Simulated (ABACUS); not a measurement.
## MgRh under changes of volume

One of the cells (14.884 Å³/atom); the others are scaled copies at fixed shape and fractional positions:

```
Rh Mg
1.0
     3.09920    0.00000    0.00000
     0.00000    3.09920    0.00000
     0.00000    0.00000    3.09920
Rh Mg
1 1
Direct
  0.50000 0.50000 0.50000
  0.00000 0.00000 0.00000
```

* Program: ABACUS 3.10.1
* Functional: PBE
* Potentials or basis: PseudoDojo NC SR 0.4.1 PBE standard
* Cutoff: 1361 eV
* Density cutoff: 5442 eV
* Basis: TZDP LCAO (the cutoffs set its grid)
* k mesh: 9 × 9 × 9
* Occupations: fermi-dirac, width 0.05 eV
* Spin: no spin polarisation

```csv
volume (Å³/atom),energy over the lowest point (meV/atom),pressure (GPa)
13.991,?,?
14.289,24.64,8.8
14.586,11.24,5.7
14.884,3.25,3.0
15.182,0.00,0.6
15.479,1.13,-1.7
15.777,6.13,-3.6
```

Problem. What does the run at 13.991 Å³/atom give?

Solution. Energy over the lowest point 43.97 meV/atom; pressure 12.2 GPa.

Worked out: A Birch-Murnaghan fit of order 3 (a polynomial in V^(-2/3)) to the other rows has its minimum at 15.25 Å³/atom with B0 = V·E''(V) = 116 GPa and B' = 4.6. It gives 44.06 meV/atom at 13.991 Å³/atom, against the run's 43.97, and -dE/dV = 12.2 GPa, against 12.2.

Energies are extrapolated to zero smearing.

Caveats: the atomic orbitals were generated for these runs and aren't a published set; the basis of atomic orbitals isn't converged, which shifts pressures, moduli and gaps.

Run times: 7 timed runs behind this (PBE equation of state; inputs of 2 atoms) took 9.6 to 11 s of wall time each (median 10 s), on 4 MPI ranks of AMD EPYC 7B13 (Zen 3). Launch command: `OMP_NUM_THREADS=1 mpirun -np 4 abacus > log`. The hosts were shared, so the times are rough.
